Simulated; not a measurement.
## CdBr$_{2}$ (R-3m), zone-centre modes

Method: DFT PBEsol, scalar-relativistic, plane waves, PAW. The runs took a 420 eV cutoff, a Γ-centred 9×9×9 mesh and Gaussian smearing (0.05 eV). No spin polarisation.

Zero of the scan (relaxed at this level; it needn't be the usual structure):

```xyz
3
Lattice="1.9847 1.1459 6.5697 -1.9847 1.1459 6.5697 0.0000 -2.2917 6.5697" Properties=species:S:1:pos:R:3 pbc="T T T"
Cd    0.0000    0.0000    0.0000
Br    0.0000    0.0000    5.0162
Br    0.0000    0.0000   14.6930
```

The cell holds layers and no dispersion correction was added, so their binding is poorly described.

Harmonic modes by finite displacements of 0.02 Å, without the LO–TO term.

(1) At this geometry, is the structure stable against these modes?

(2) List the wavenumbers in cm⁻¹.

Results:

(1) Yes: no mode is imaginary beyond 10 cm⁻¹, and only the three translations lie near zero.

(2) 0, 0, 0, 76, 76, 110, 110, 140, 163.

Cost: 1 run of about 1.7 core-minutes, on Arm Neoverse V1 (shared hosts).